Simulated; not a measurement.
The system is TaN.

```
Ta N
1.0
     0.00000    2.21132    2.21132
     2.21132    0.00000    2.21132
     2.21132    2.21132    0.00000
Ta N
1 1
Cartesian
  2.2113 2.2113 2.2113
  0.0000 0.0000 0.0000
```

The cell comes from a database or a generator and needn't be the stable form of this composition.

Base run:

* Program: an electronic-structure code
* Functional: PBEsol
* Potentials or basis: all-electron LAPW, scalar-relativistic
* Cutoff: 355 eV
* Density cutoff: 1420 eV
* Basis error allowed: 0.001 eV/atom
* k mesh: 10 × 10 × 10
* Occupations: fermi-dirac, width 0.05 eV
* Spin: no spin polarisation

Its results: pressure -10.7 GPa.

Q: After a change of settings the same cell gave: pressure -6.1 GPa. Which change was it?
A. functional from PBEsol to PBE; occupations from fermi-dirac, width 0.05 eV to gaussian, width 0.023 eV
B. functional from PBEsol to r2SCAN
C. k mesh from 10 × 10 × 10 to 8 × 8 × 8
D. hubbard terms from none to Ta d U = 4 eV

A: B.

Not every run made on this cell is shown here.

Time and hardware: 12 timed runs behind this (inputs of 2 atoms) took 3.5 to 22 s of wall time each (median 14 s), on one thread of various AMD EPYC and Arm Neoverse processors. The hosts were shared, so the times are rough. The program was a development build.
